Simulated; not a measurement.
A relaxation computed with an electronic-structure code, from input to last step.

```yaml
crystal:
  lattice:
    - [5.9144535518, -3.4147113502, -6.5099937871]
    - [-5.9144535518, -3.4147113502, -6.5099937871]
    - [0.0, 6.8294227005, -6.5099937871]
  atoms:
    - { symbol: Si, position: [0.1608867923, 0.1519476387, 0.8180870915], spin: 0.1 }
    - { symbol: Si, position: [0.8257830722, 0.1532102401, 0.1472743292], spin: 0.1 }
    - { symbol: Si, position: [0.4862315631, 0.8195648964, 0.8195648964] }
    - { symbol: Si, position: [0.4862315631, 0.1528982298, 0.4862315631] }
    - { symbol: Si, position: [0.1413460956, 0.8175808074, 0.1536086908], spin: 0.1 }
    - { symbol: Si, position: [0.8195648964, 0.4862315631, 0.8195648964] }
    - { symbol: Si, position: [0.8195648964, 0.8195648964, 0.4862315631] }
    - { symbol: Si, position: [0.4862315631, 0.4862315631, 0.1528982298] }
    - { symbol: Si, position: [0.1528982298, 0.4862315631, 0.4862315631] }
    - { symbol: Si, position: [0.0973426742, 0.4306760076, 0.0973426742] }
    - { symbol: Si, position: [0.7640093409, 0.4306760076, 0.4306760076] }
    - { symbol: Si, position: [0.4306760076, 0.0973426742, 0.0973426742] }
    - { symbol: Si, position: [0.4306760076, 0.4306760076, 0.7640093409] }
    - { symbol: Si, position: [0.0973426742, 0.0973426742, 0.4306760076] }
    - { symbol: Si, position: [0.7602628784, 0.7690892131, 0.1033186984], spin: 0.1 }
    - { symbol: Si, position: [0.7615178975, 0.0907926813, 0.7713914288], spin: 0.1 }
    - { symbol: Si, position: [0.4306760076, 0.7640093409, 0.4306760076] }
    - { symbol: Si, position: [0.0867056706, 0.7688799473, 0.7651538194], spin: 0.1 }
    - { symbol: Ge, position: [0.2776576591, 0.2776576591, 0.9443243258] }
    - { symbol: Ge, position: [0.9443243258, 0.2776576591, 0.2776576591] }
    - { symbol: Ge, position: [0.6109909924, 0.9443243258, 0.9443243258] }
    - { symbol: Ge, position: [0.6109909924, 0.2776576591, 0.6109909924] }
    - { symbol: Ge, position: [0.2776576591, 0.9443243258, 0.2776576591] }
    - { symbol: Ge, position: [0.9443243258, 0.6109909924, 0.9443243258] }
    - { symbol: Ge, position: [0.9443243258, 0.9443243258, 0.6109909924] }
    - { symbol: Ge, position: [0.6109909924, 0.6109909924, 0.2776576591] }
    - { symbol: Ge, position: [0.2776576591, 0.6109909924, 0.6109909924] }
    - { symbol: Ge, position: [0.2221021036, 0.5554354369, 0.2221021036] }
    - { symbol: Ge, position: [0.8887687702, 0.5554354369, 0.5554354369] }
    - { symbol: Ge, position: [0.5554354369, 0.2221021036, 0.2221021036] }
    - { symbol: Ge, position: [0.5554354369, 0.5554354369, 0.8887687702] }
    - { symbol: Ge, position: [0.2221021036, 0.2221021036, 0.5554354369] }
    - { symbol: Ge, position: [0.8979523039, 0.8853116736, 0.218975106], spin: 0.1 }
    - { symbol: Ge, position: [0.8878078169, 0.2287351923, 0.8883882621], spin: 0.1 }
    - { symbol: Ge, position: [0.5554354369, 0.8887687702, 0.5554354369] }
    - { symbol: Ge, position: [0.2112568125, 0.8703448286, 0.8988183625], spin: 0.1 }
    - { symbol: "N", position: [0.9462467676, 0.9321840891, 0.9503257186], spin: 0.1 }
  host:
    lattice:
      - [3.9429690345, 0.0, 0.0]
      - [-1.9714845173, 3.4147113502, 0.0]
      - [0.0, 0.0, 6.5099937871]
    atoms:
      - { symbol: Si, position: [0.6666666667, 0.3333333333, 0.874638644] }
      - { symbol: Si, position: [0.3333333333, 0.6666666667, 0.374638644] }
      - { symbol: Ge, position: [0.6666666667, 0.3333333333, 0.500360356] }
      - { symbol: Ge, position: [0.3333333333, 0.6666666667, 0.000360356] }
basis:
  ecutwfc: 420
  xc_grid: 2
kpoints:
  mp_grid: { grid: [2, 2, 2], shift: [0.5, 0.5, 0.5] }
hamiltonian:
  xc: pbe
scf:
  occupations: { method: gaussian, width: 0.02 }
output:
  forces: true
  stress: false
  eigenvalues: true
  populations: true
  charged_corrections:
    defect_position: [0.94047619, 0.94047619, 0.94047619]
    epsilon: [[14.1614, 0.0, 0.0], [0.0, 14.1614, 0.0], [0.0, 0.0, 15.2747]]
magnetization:
  spin_polarized: true
relax:
  adjacent_minimum: "off"
  f_tol: 0.025
  max_steps: 45
```

```bash
dft run input.yaml --threads 4 --pin off --max-ram 10240MiB --backend cpu --events-out ev --progress --plain --runs-dir out
```

The calculation used DFT PBE, scalar-relativistic, plane waves, PAW.

The cell holds a point defect: N interstitial, neutral.

Of 11 frames 5 are shown, positions in Å and forces in eV/Å; the SCF threshold varies from step to step.

```xyz
37
Lattice="5.9145 -3.4147 -6.5100 -5.9145 -3.4147 -6.5100 0.0000 6.8294 -6.5100" Properties=species:S:1:pos:R:3:forces:R:3 pbc="T T T" step=1 free_energy_over_end_meV_per_atom=82.85
Si    0.0529    4.5188   -7.3623   -0.0650    0.6777    0.6281
Si    3.9779   -2.3372   -7.3320   -0.2203    0.5632   -0.0106
Si   -1.9715    1.1382  -13.8361   -0.0388    0.1582    0.0489
Si    1.9715    1.1382   -7.3261   -0.0529   -0.1521   -0.0535
Si   -3.9996   -2.2254   -7.2426    1.7378   -0.2727   -1.4142
Si    1.9715    1.1382  -13.8361   -0.4265   -0.2757   -0.2752
Si    0.0000   -2.2765  -13.8361    0.0602   -0.0050   -0.1507
Si    0.0000   -2.2765   -7.3261    0.0001   -0.0782   -0.0550
Si   -1.9715    1.1382   -7.3261    0.0803   -0.0762   -0.0605
Si   -1.9715   -1.1382   -4.0711    0.0167    0.0552   -0.0340
Si    1.9715   -1.1382  -10.5811   -0.0329    0.0965   -0.0099
Si    1.9715   -1.1382   -4.0711   -0.0857    0.0243   -0.0047
Si    0.0000    2.2765  -10.5811   -0.0531    0.0178   -0.0278
Si    0.0000    2.2765   -4.0711   -0.0310    0.0627   -0.0542
Si   -0.0522   -4.5167  -10.6287    0.5738   -0.7082    0.2136
Si    3.9670    2.3578  -10.5703    0.1298   -0.7597   -0.7339
Si   -1.9715   -1.1382  -10.5811    0.0026    0.1345    0.0504
Si   -4.0347    2.3040  -10.5510    0.5683    0.1950    0.1511
Ge    0.0000    4.5529   -9.7626    0.0812   -0.0864   -0.1995
Ge    3.9430   -2.2765   -9.7626    0.0113   -0.0701   -0.0093
Ge   -1.9715    1.1382  -16.2726   -0.0699    0.5343    0.2955
Ge    1.9715    1.1382   -9.7626    0.2107    0.1204    0.0159
Ge   -3.9430   -2.2765   -9.7626   -0.0068   -0.0474    0.3925
Ge    1.9715    1.1382  -16.2726   -0.3710    0.3924    0.1363
Ge    0.0000   -2.2765  -16.2726   -0.5785   -0.1855    0.2342
Ge    0.0000   -2.2765   -9.7626    0.0005    0.1744    0.0628
Ge   -1.9715    1.1382   -9.7626   -0.2687    0.0954   -0.0226
Ge   -1.9715   -1.1382   -6.5076    0.0075    0.1834    0.0668
Ge    1.9715   -1.1382  -13.0176   -0.0416    0.0698    0.0441
Ge    1.9715   -1.1382   -6.5076    0.3076   -0.0594   -0.0602
Ge    0.0000    2.2765  -13.0176   -0.0086   -0.0273    0.0284
Ge    0.0000    2.2765   -6.5076    0.0633   -0.0434    0.0550
Ge    0.0748   -4.5939  -13.0346   -1.8480    0.7324    0.5628
Ge    3.8981    2.2545  -13.0521    0.9498   -0.1398    0.5815
Ge   -1.9715   -1.1382  -13.0176   -0.0326    0.0557    0.0237
Ge   -3.8981    2.4451  -12.8925   -0.7261   -1.2583   -0.7176
N     0.0832    0.0759  -18.4152    0.1564   -0.0976    0.3019
37
Lattice="5.9145 -3.4147 -6.5100 -5.9145 -3.4147 -6.5100 0.0000 6.8294 -6.5100" Properties=species:S:1:pos:R:3:forces:R:3 pbc="T T T" step=3 free_energy_over_end_meV_per_atom=61.65
Si   -0.0213    4.5484   -7.3526   -0.0551   -0.0728   -0.1049
Si    3.9239   -2.2729   -7.3489    0.0105   -0.0864   -0.0337
Si   -1.9980    1.1441  -13.8240    0.0164   -0.0083    0.0661
Si    1.9746    1.1442   -7.3485   -0.0549   -0.0105   -0.0203
Si   -3.9153   -2.2597   -7.3791   -0.1204   -0.0514    0.1209
Si    1.9693    1.1412  -13.8019    0.0198    0.0793    0.0567
Si   -0.0056   -2.3046  -13.8075   -0.0514    0.0009    0.0136
Si    0.0020   -2.2778   -7.3461   -0.0087    0.0518   -0.0047
Si   -1.9722    1.1445   -7.3441   -0.0416    0.0332   -0.0052
Si   -1.9631   -1.1187   -4.0789    0.0002   -0.0436    0.0082
Si    1.9536   -1.1192  -10.5820    0.0253   -0.0039   -0.0032
Si    1.9772   -1.1274   -4.0899    0.0304   -0.0411    0.0099
Si   -0.0135    2.2670  -10.5803    0.0268    0.0370   -0.0290
Si   -0.0011    2.2849   -4.0809    0.0197    0.0140   -0.0166
Si    0.0177   -4.6297  -10.5805   -0.0387   -0.5561   -0.3819
Si    4.0160    2.3210  -10.6037    0.1837    0.1424   -0.0895
Si   -1.9567   -1.1135  -10.5827   -0.0433   -0.0174   -0.0425
Si   -4.0367    2.3575  -10.5989   -0.9422    0.5470   -0.4021
Ge    0.0072    4.5515   -9.7894   -0.0290    0.0248    0.0720
Ge    3.9335   -2.2595   -9.7801    0.0157    0.0061    0.0591
Ge   -1.9796    1.1519  -16.2448   -0.0761   -0.0011   -0.0197
Ge    2.0030    1.1666   -9.7846   -0.0822   -0.0231    0.0540
Ge   -3.9304   -2.2649   -9.7961   -0.0212    0.0042   -0.0578
Ge    1.9994    1.1745  -16.2164    0.1706    0.0252    0.1053
Ge   -0.0059   -2.2918  -16.2293    0.0090   -0.0449    0.0400
Ge   -0.0010   -2.3035   -9.7788   -0.0043    0.1512    0.0612
Ge   -2.0225    1.1689   -9.7777    0.2606   -0.1185    0.0346
Ge   -1.9592   -1.1256   -6.5144   -0.0451   -0.0559   -0.0363
Ge    1.9613   -1.1413  -13.0116   -0.0062   -0.0187    0.0150
Ge    1.9668   -1.1281   -6.5231    0.0119    0.0001    0.0320
Ge   -0.0208    2.2804  -13.0120    0.0230   -0.0654   -0.0081
Ge    0.0008    2.2786   -6.5159    0.0234    0.0460   -0.0307
Ge   -0.0026   -4.6395  -12.9925    0.1103    0.1185   -0.0257
Ge    3.9674    2.2974  -13.0061   -0.1421   -0.0263   -0.0298
Ge   -1.9728   -1.1313  -13.0122    0.0629    0.0059   -0.0481
Ge   -4.0316    2.3155  -13.0092    0.1456    0.1190   -0.1077
N     0.2055    0.0537  -18.1696    0.5969   -0.1617    0.7490
37
Lattice="5.9145 -3.4147 -6.5100 -5.9145 -3.4147 -6.5100 0.0000 6.8294 -6.5100" Properties=species:S:1:pos:R:3:forces:R:3 pbc="T T T" step=6 free_energy_over_end_meV_per_atom=29.50
Si   -0.0135    4.5683   -7.3505   -0.0218   -0.0633   -0.0559
Si    3.9438   -2.2651   -7.3494    0.0241   -0.0527   -0.0020
Si   -1.9959    1.1521  -13.8271   -0.0767    0.0591   -0.0013
Si    1.9616    1.1435   -7.3792   -0.0098   -0.0015   -0.0142
Si   -3.9495   -2.2636   -7.3766   -0.0815   -0.0292    0.1277
Si    1.9736    1.1593  -13.7516    0.0323    0.0294   -0.0048
Si   -0.0197   -2.2680  -13.8088    0.0169   -0.0276    0.0158
Si    0.0015   -2.2648   -7.3804   -0.0142    0.0047   -0.0147
Si   -1.9762    1.1497   -7.3722    0.0082   -0.0069   -0.0190
Si   -1.9113   -1.0996   -4.1102   -0.0117   -0.0164    0.0209
Si    1.9461   -1.1358  -10.5896    0.0213   -0.0197   -0.0263
Si    1.9727   -1.1271   -4.1104    0.0018   -0.0216    0.0443
Si   -0.0124    2.2779  -10.5966   -0.0010    0.0064   -0.0223
Si    0.0010    2.2543   -4.1079   -0.0136    0.0017    0.0384
Si    0.0455   -4.8333  -10.6500    0.0103   -1.2475   -0.4993
Si    4.0703    2.3362  -10.6218    0.5462    0.3467   -0.1475
Si   -1.9774   -1.1355  -10.6156   -0.0004   -0.0010   -0.0124
Si   -4.1850    2.4461  -10.6139   -0.8693    0.4944   -0.6108
Ge    0.0245    4.5588   -9.7818   -0.0167    0.0132    0.0070
Ge    3.9420   -2.2561   -9.7780   -0.0081   -0.0059   -0.0176
Ge   -2.0184    1.1557  -16.2453   -0.1489    0.1372    0.0229
Ge    2.0133    1.1680   -9.8126   -0.1109   -0.0562    0.0447
Ge   -3.9377   -2.2745   -9.7966   -0.0082   -0.0100   -0.0417
Ge    2.1173    1.2314  -16.1479    0.2134    0.0859   -0.0120
Ge   -0.0218   -2.3622  -16.2148    0.0944   -0.1997   -0.0192
Ge   -0.0044   -2.3484   -9.8151    0.0012    0.0909    0.0542
Ge   -2.0190    1.1701   -9.8075    0.0484   -0.0213    0.0710
Ge   -1.9784   -1.1331   -6.5487    0.0028    0.0004    0.0036
Ge    1.9639   -1.1425  -13.0159    0.0306   -0.0121    0.0046
Ge    1.9690   -1.1308   -6.5424   -0.0160    0.0104    0.0146
Ge   -0.0301    2.2983  -13.0219    0.0174    0.0147    0.0072
Ge   -0.0056    2.2861   -6.5415   -0.0103    0.0134    0.0073
Ge   -0.0052   -4.5478  -13.0442    0.0786    0.1389   -0.0329
Ge    3.9618    2.2993  -13.0149   -0.1114   -0.0020   -0.0501
Ge   -1.9967   -1.1248  -13.0386   -0.0201   -0.0245    0.0282
Ge   -3.9898    2.2998  -13.0358    0.4079   -0.0728   -0.0134
N     0.2089    0.0412  -17.6788   -0.0052    0.4439    1.1049
37
Lattice="5.9145 -3.4147 -6.5100 -5.9145 -3.4147 -6.5100 0.0000 6.8294 -6.5100" Properties=species:S:1:pos:R:3:forces:R:3 pbc="T T T" step=9 free_energy_over_end_meV_per_atom=0.82
Si   -0.0026    4.5837   -7.3479    0.0373    0.0693    0.0645
Si    3.9593   -2.2777   -7.3482    0.0752   -0.0087    0.0615
Si   -1.9815    1.1651  -13.7976   -0.1097    0.0495   -0.0306
Si    1.9579    1.1396   -7.4026    0.0054    0.0055    0.0176
Si   -3.9486   -2.2686   -7.3654   -0.0442   -0.0313    0.1081
Si    2.0098    1.1674  -13.8328    0.0415    0.0293    0.0405
Si    0.0125   -2.2887  -13.7990   -0.0176   -0.0887    0.0006
Si    0.0057   -2.2516   -7.4116    0.0210    0.0173    0.0218
Si   -1.9539    1.1446   -7.4119    0.0380    0.0040    0.0261
Si   -1.8595   -1.0701   -4.1428   -0.0934   -0.0312   -0.0323
Si    1.9614   -1.1356  -10.6290    0.0152    0.0393   -0.0240
Si    1.8557   -1.0726   -4.1355    0.1380   -0.0528    0.0056
Si   -0.0081    2.2743  -10.6301    0.0456    0.0058   -0.0292
Si   -0.0046    2.1522   -4.1338    0.0067    0.1262   -0.0029
Si    0.0003   -5.0263  -10.6340   -0.0815   -0.1897   -0.0536
Si    4.3417    2.5108  -10.6052    0.1098    0.0594   -0.0539
Si   -1.9567   -1.1226  -10.6238   -0.0352   -0.0275   -0.0545
Si   -4.3517    2.5164  -10.6297   -0.0952   -0.0483   -0.0913
Ge   -0.0059    4.5360   -9.7817    0.0199    0.0117    0.0317
Ge    3.9206   -2.2660   -9.7818    0.0272    0.0046    0.0224
Ge   -2.2032    1.2884  -16.2005    0.1488   -0.1409    0.0545
Ge    2.0186    1.1718   -9.8266    0.0799    0.0398   -0.0014
Ge   -3.9226   -2.2599   -9.7952   -0.0087   -0.0032    0.0173
Ge    2.1995    1.2743  -16.2411   -0.0441   -0.0237    0.2238
Ge    0.0085   -2.5458  -16.1977   -0.0411    0.1685    0.0453
Ge    0.0003   -2.3546   -9.8344   -0.0034   -0.0419   -0.0241
Ge   -2.0455    1.1885   -9.8362   -0.0363    0.0095   -0.0049
Ge   -1.9639   -1.1253   -6.5723   -0.0047    0.0028   -0.0252
Ge    2.0060   -1.1278  -13.0548   -0.0514   -0.0226   -0.0237
Ge    1.9777   -1.1307   -6.5639   -0.0372    0.0098   -0.0223
Ge    0.0204    2.3127  -13.0563   -0.0504   -0.0348   -0.0197
Ge    0.0029    2.2943   -6.5624   -0.0171   -0.0460   -0.0267
Ge    0.0087   -4.5526  -12.9998   -0.0238    0.0618   -0.0816
Ge    3.9506    2.2925  -12.9796   -0.0506   -0.0451   -0.1235
Ge   -1.9888   -1.1420  -13.0509    0.0238    0.0212   -0.0268
Ge   -3.9465    2.3005  -13.0027    0.0711   -0.0871   -0.0590
N    -0.0052   -0.0118  -17.2749   -0.0582    0.1890    0.0699
37
Lattice="5.9145 -3.4147 -6.5100 -5.9145 -3.4147 -6.5100 0.0000 6.8294 -6.5100" Properties=species:S:1:pos:R:3:forces:R:3 pbc="T T T" step=11 free_energy_over_end_meV_per_atom=0.00
Si    0.0018    4.5785   -7.3544    0.0012    0.0102    0.0061
Si    3.9601   -2.2777   -7.3546    0.0093   -0.0041    0.0047
Si   -1.9881    1.1570  -13.7989   -0.0060    0.0029    0.0016
Si    1.9611    1.1388   -7.4046   -0.0064   -0.0025   -0.0018
Si   -3.9565   -2.2775   -7.3548   -0.0070   -0.0042    0.0077
Si    1.9926    1.1571  -13.7995    0.0045    0.0017    0.0023
Si    0.0021   -2.2903  -13.7990    0.0002   -0.0059    0.0028
Si    0.0020   -2.2543   -7.4051    0.0004    0.0088   -0.0011
Si   -1.9570    1.1389   -7.4048    0.0081   -0.0032   -0.0003
Si   -1.8863   -1.0827   -4.1302    0.0045    0.0038   -0.0047
Si    1.9680   -1.1276  -10.6202    0.0009    0.0015   -0.0056
Si    1.8883   -1.0817   -4.1304    0.0144   -0.0086    0.0022
Si    0.0016    2.2782  -10.6201    0.0031    0.0003   -0.0060
Si    0.0018    2.1863   -4.1300   -0.0010    0.0063   -0.0008
Si    0.0018   -5.0254  -10.6474   -0.0008   -0.0028   -0.0014
Si    4.3596    2.5232  -10.6464    0.0033    0.0027   -0.0039
Si   -1.9643   -1.1272  -10.6197    0.0003   -0.0012   -0.0080
Si   -4.3562    2.5234  -10.6471   -0.0030    0.0008   -0.0027
Ge    0.0014    4.5485   -9.7881    0.0000   -0.0003    0.0005
Ge    3.9339   -2.2633   -9.7885    0.0015    0.0007    0.0016
Ge   -2.1766    1.2657  -16.1934   -0.0048    0.0002   -0.0026
Ge    2.0457    1.1878   -9.8319    0.0008    0.0004    0.0025
Ge   -3.9303   -2.2628   -9.7884   -0.0012    0.0012    0.0012
Ge    2.1805    1.2653  -16.1941   -0.0097   -0.0051    0.0069
Ge    0.0022   -2.5086  -16.1934   -0.0020    0.0027    0.0014
Ge    0.0019   -2.3528   -9.8324   -0.0009   -0.0014    0.0037
Ge   -2.0424    1.1882   -9.8320   -0.0017   -0.0007    0.0031
Ge   -1.9735   -1.1328   -6.5639    0.0032    0.0018    0.0019
Ge    1.9961   -1.1431  -13.0447   -0.0033    0.0002   -0.0017
Ge    1.9776   -1.1327   -6.5640   -0.0075    0.0022    0.0040
Ge    0.0023    2.3103  -13.0448   -0.0016   -0.0028   -0.0006
Ge    0.0022    2.2891   -6.5636   -0.0018   -0.0076    0.0030
Ge    0.0017   -4.5474  -13.0121    0.0012   -0.0029   -0.0027
Ge    3.9468    2.2855  -13.0117    0.0025   -0.0002   -0.0011
Ge   -1.9919   -1.1434  -13.0444    0.0020    0.0014   -0.0017
Ge   -3.9429    2.2854  -13.0122   -0.0021    0.0008   -0.0019
N     0.0017    0.0068  -17.3233   -0.0006    0.0030   -0.0088
```

The run took 13 min on 4 threads of Oxide Virtual Turin-like Processor (Zen 5), with other jobs on the host, peak memory 3.4 GiB.